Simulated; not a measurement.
Crystal: NbW.

```
W Nb
1.0
     1.61743   -2.27363    0.00000
     1.61743    2.27363    0.00000
     0.00000    0.00000    4.59849
W Nb
1 1
Cartesian
  1.6174 0.0000 2.2992
  0.0000 0.0000 0.0000
```

The cell comes from a database or a generator and needn't be the stable form of this composition.

| Item | Value |
| --- | --- |
| Program | unnamed code |
| Task | relaxation of cell and atoms |
| Functional | B3LYP |
| Potentials or basis | built-in PAW |
| Cutoff | 420 eV (not typed: the program's choice for these potentials) |
| k mesh | 5 × 5 × 3 |
| Occupations | fermi-dirac, width 0.05 eV |
| Spin | no spin polarisation |

At the start: volume 16.91 Å³/atom.

Question: Where does the relaxation end?

Answer: It ends after 6 steps and the volume is 17.09 Å³/atom (+1.1 %); space group Cmmm (No. 65, to 0.05 Å).

Step by step:
| step | energy change (eV) | largest force (eV/Å) | volume (Å³) |
| --- | --- | --- | --- |
| 1 | 0.0000 | 0.0000 | 33.82 |
| 2 | -0.0045 | 0.0000 | 34.22 |
| 3 | -0.0045 | 0.0000 | 34.19 |
| 4 | -0.0045 | 0.0000 | 34.18 |
| 5 | -0.0045 | 0.0000 | 34.18 |
| 6 | -0.0046 | 0.0000 | 34.18 |

Final structure:
```cif
data_structure
_symmetry_space_group_name_H-M 'P 1'
_symmetry_Int_Tables_number 1
_cell_length_a 2.7898
_cell_length_b 2.7898
_cell_length_c 4.6405
_cell_angle_alpha 90.000
_cell_angle_beta 90.000
_cell_angle_gamma 108.843
_cell_volume 34.18
loop_
_atom_site_label
_atom_site_type_symbol
_atom_site_fract_x
_atom_site_fract_y
_atom_site_fract_z
_atom_site_occupancy
W1 W 0.50000 0.50000 0.50000 1
Nb1 Nb 0.00000 0.00000 0.00000 1
```

Caveat: the k mesh is coarse (spacing up to 0.48 Å⁻¹), so the values aren't converged, least of all with exact exchange; the plane-wave basis is chosen anew once the cell has moved, so the energies of steps on either side of that aren't comparable; the PAW data sets come from PBE, with cores solved anew for the run's functional, which leaves a small shift of forces and pressure.

The B3LYP cell relaxation behind this (2 atoms in its input) took 3.9 min (wall time) on one NVIDIA H100 GPU, with 2 threads of AMD EPYC 7R13 (Zen 3). The host was shared, and the program was a development build.
